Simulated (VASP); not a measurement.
LiO: single point with PBE

LiO:

```
O Li
1.0
     2.67161    0.00000    0.00000
     0.00000    2.67161    0.00000
     0.00000    0.00000    2.13188
O Li
1 1
Cartesian
  1.2257 1.3450 1.0375
  0.0622 0.0276 0.1050
```

The cell comes from a database or a generator and needn't be the stable form of this composition.

The cell isn't the ideal one: grid = ENCUT=900 k=12x12x15 ISMEAR=0 SIGMA=0.05 PREC=Accurate EDIFF=1e-08 LREAL=False ADDGRID=False LASPH=True; atoms moved at random, drawn with an rms of 0.1 Å.

```
Program                : VASP 6.6.1
Task                   : single point
Functional             : PBE
Potentials or basis    : VASP PAW PBE potentials, release 64 (O_s, Li_sv)
Cutoff                 : 900 eV
k mesh                 : 12 × 12 × 15
Occupations            : gaussian, width 0.05 eV
Spin                   : no spin polarisation
Further INCAR settings : ADDGRID = False; ALGO = Normal; EDIFF = 1e-08
```

```
Pressure               : 0.4 GPa
Largest force          : 0.327 eV/Å
Band gap on the k mesh : none (metal or under the smearing width)
```

Forces in eV/Å, atoms in the order of the input:
```
O    0.273  0.040  0.177
Li  -0.273 -0.040 -0.177
```

Stress tensor (GPa, compression positive):
```
-0.64  0.41  1.61
 0.41  0.70  0.21
 1.61  0.21  1.18
```

Levels at points of the mesh, in eV from the Fermi level:
| k point | band 2 | band 3 | band 4 | band 5 | band 6 | band 7 | band 8 |
| --- | --- | --- | --- | --- | --- | --- | --- |
| (0.00, 0.00, 0.00) | -18.19 | -1.23 | -1.15 | 2.04 | 8.52 | 14.67 | 19.26 |
| (0.50, 0.00, 0.00) | -17.65 | -4.49 | -0.63 | 2.24 | 9.55 | 14.54 | 16.19 |
| (0.00, 0.50, 0.00) | -17.68 | -4.47 | -0.60 | 2.25 | 9.75 | 13.66 | 17.13 |
| (0.50, 0.50, 0.00) | -16.89 | -4.38 | -4.37 | 2.41 | 10.92 | 14.61 | 15.30 |

Run time: 5.6 min on 1 thread of Intel(R) Xeon(R) Platinum 8175M CPU @ 2.50GHz (Skylake/Cascade Lake) (shared host), peak memory 0.4 GiB.

Caveat: an odd number of electrons without spin polarisation forces a metal; a magnetic or distorted state may lie lower.
